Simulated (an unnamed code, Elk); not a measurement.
## Core levels of ScB₂

```
Sc B
1.0
     3.15000    0.00000    0.00000
    -1.57500    2.72798    0.00000
     0.00000    0.00000    3.52000
Sc B
1 2
Direct
  0.00000 0.00000 0.00000
  0.33333 0.66667 0.50000
  0.66667 0.33333 0.50000
```

Atoms are numbered in the order listed.

The cell is COD entry 1510831, as deposited and not checked against the literature; nothing was relaxed.

Spin polarisation is left out, and whether a magnetic state lies lower isn't shown here.

These are results of DFT, PBE, all-electron APW+lo, Dirac cores, scalar-relativistic bands in Elk 11.2.3 with local patches, not measurements.

Numerical set-up: a Γ-centred 11×11×8 k mesh, Fermi–Dirac smearing of 0.0816 eV, R·Kmax = 8 on the mean sphere radius, lmax = 10, no spin polarisation; the unnamed code's LAPW agrees with Elk's plain run of this crystal in finding no gap (where the two part, Elk's levels and gaps are left out).

Levels are Kohn–Sham eigenvalues in eV below the Fermi level. Cores are solved by the Dirac equation on point nuclei, without Breit or QED terms; the bands are scalar-relativistic. These are initial-state values: measured binding energies are usually larger (except deep s levels of the heaviest atoms), while splittings and shifts carry over better.

Sc1 (sphere radius 2.09 bohr, 18.70 e inside): 1s 4389.6, 2s 467.33, 2p1/2 384.34, 2p3/2 379.70
B2 (sphere radius 1.57 bohr, 3.47 e inside): 1s 172.31

Wall-clock with 3 atoms in the input: unnamed code, 17 s, on one thread (processor not recorded). The unnamed code was a development build.
